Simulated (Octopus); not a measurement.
A run of Octopus 16.4 is set up as follows.

Contents of inp:

```
CalculationMode = gs
UnitsOutput = eV_Angstrom
PeriodicDimensions = 3
ExperimentalFeatures = yes
PseudopotentialSet = pseudodojo_pbesol
%LatticeParameters
 1*angstrom | 1*angstrom | 1*angstrom
%
%LatticeVectors
 3.027322105 | 0 | 0
 -1.5136610525 | 2.6217378484 | 0
 0 | 0 | 6.721942
%
%ReducedCoordinates
 "Al" | 0 | 0 | 0
 "Mg" | 0 | 0 | 0.5
 "B" | 0.6666666667 | 0.3333333333 | 0.766308
 "B" | 0.3333333333 | 0.6666666667 | 0.233692
 "B" | 0.3333333333 | 0.6666666667 | 0.766308
 "B" | 0.6666666667 | 0.3333333333 | 0.233692
%
%Spacing
 0.12109288*angstrom | 0.12109288*angstrom | 0.12448041*angstrom
%
DerivativesOrder = 8
%KPointsGrid
 10 | 10 | 4
%
KPointsUseSymmetries = yes
XCFunctional = gga_x_pbe_sol + gga_c_pbe_sol
SmearingFunction = fermi_dirac
Smearing = 0.05*eV
ExtraStates = 10
Eigensolver = chebyshev_filter
ConvRelDens = 3e-7
MaximumIter = 120
Mixing = 0.2
```

Potentials or basis: pseudodojo_pbesol (PseudoDojo 0.4, PBEsol).

Run with:

```console
$ OMP_NUM_THREADS=1 octopus > out.log
```

(1) Predict the largest force.

(2) Predict the band gap on the k mesh.

Answers

(1) 0.008 eV/Å.

(2) none (metal or under the smearing width).

Cost: the PBEsol single point behind this (6 atoms in its input) took 9.6 min of wall time on one thread of Arm Neoverse V2. The host was shared with other jobs.
